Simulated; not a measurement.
PdAu3:

```
CELL_PARAMETERS angstrom
4.07108 0.00000 0.00000
0.00000 4.07108 0.00000
0.00000 0.00000 4.07108
ATOMIC_POSITIONS crystal
Au 0.50000 0.50000 0.00000
Au 0.50000 0.00000 0.50000
Au 0.00000 0.50000 0.50000
Pd 0.00000 0.00000 0.00000
```

The cell comes from a database or a generator and needn't be the stable form of this composition.

Base run:

| Quantity | Value |
| --- | --- |
| Program | unnamed code |
| Functional | LDA |
| Potentials or basis | all-electron LAPW, scalar-relativistic |
| Cutoff | 231 eV |
| Density cutoff | 925 eV |
| Basis error allowed | 0.002 eV/atom |
| k mesh | 7 × 7 × 7 |
| Occupations | fermi-dirac, width 0.05 eV |
| Spin | no spin polarisation |

Its results: pressure -10.0 GPa.

**Question.** The run is repeated on the same cell with these changes: functional from LDA to PBEsol. What comes out?

**Answer.** Pressure -5.3 GPa.

PBEsol binds less tightly than LDA, so the same cell stands under more pressure.

Not every run made on this cell is shown here.

Wall-clock times with 4 atoms in the input: PBEsol band structure, 39 s; LDA band structure, 40 s. They ran on 2 threads of Arm Neoverse V1. The times give a sense of scale, and aren't a controlled comparison. The hosts were shared with other jobs. The program was a development build.
